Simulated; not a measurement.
Crystal: NaYbSe2.

```
Yb Se Na
1.0
     2.02840    1.17110    6.92400
    -2.02840    1.17110    6.92400
     0.00000   -2.34219    6.92400
Yb Se Na
1 2 1
Direct
  0.50000 0.50000 0.50000
  0.75762 0.75762 0.75762
  0.24238 0.24238 0.24238
  0.00000 0.00000 0.00000
```

| Item | Value |
| --- | --- |
| Program | unnamed code |
| Task | relaxation of cell and atoms |
| Functional | revPBE |
| Dispersion | D4 |
| Potentials or basis | built-in PAW |
| Cutoff | 420 eV (not typed: the program's choice for these potentials) |
| k mesh | 8 × 8 × 8 |
| Occupations | fermi-dirac, width 0.05 eV |
| Spin | collinear spin, ferromagnetic start |
| Starting moments | [1.0, 0.0, 0.0, 0.0] μB |

At the start: volume 24.67 Å³/atom.

Q: Where does the relaxation end?

A: It ends after 5 steps and the volume is 24.86 Å³/atom (+0.8 %); space group R-3m (No. 166, to 0.05 Å); moment 0.59 μB per cell.

The path:
```csv
step,energy change (eV),largest force (eV/Å),volume (Å³)
1,0.0000,0.2636,98.69
2,-0.0120,0.0056,99.72
3,-0.0121,0.0013,99.58
4,-0.0121,0.0007,99.46
5,-0.0122,0.0007,99.46
```

Final structure:
```cif
data_structure
_symmetry_space_group_name_H-M 'P 1'
_symmetry_Int_Tables_number 1
_cell_length_a 7.2734
_cell_length_b 7.2734
_cell_length_c 7.2734
_cell_angle_alpha 32.623
_cell_angle_beta 32.623
_cell_angle_gamma 32.623
_cell_volume 99.46
loop_
_atom_site_label
_atom_site_type_symbol
_atom_site_fract_x
_atom_site_fract_y
_atom_site_fract_z
_atom_site_occupancy
Yb1 Yb 0.50000 0.50000 0.50000 1
Se1 Se 0.75591 0.75591 0.75591 1
Se2 Se 0.24409 0.24409 0.24409 1
Na1 Na 0.00000 0.00000 0.00000 1
```

Caveat: the plane-wave basis is chosen anew once the cell has moved, so the energies of steps on either side of that aren't comparable; without U or exact exchange the f levels are misplaced, which can close gaps and shift moments and volumes; the PAW data sets come from PBE, with cores solved anew for the run's functional, which leaves a small shift of forces and pressure.

Run time: the revPBE+D4 cell relaxation behind this (4 atoms in its input) took 3.7 min of wall time on 2 threads of Arm Neoverse N1, with a peak memory of 0.66 GiB. Launch command: `dft run input.yaml --threads 2 --pin off --max-ram 5632MiB --backend cpu --events-out ev --progress --plain --runs-dir out`. The host was shared, so the time is rough. The program was a development build.
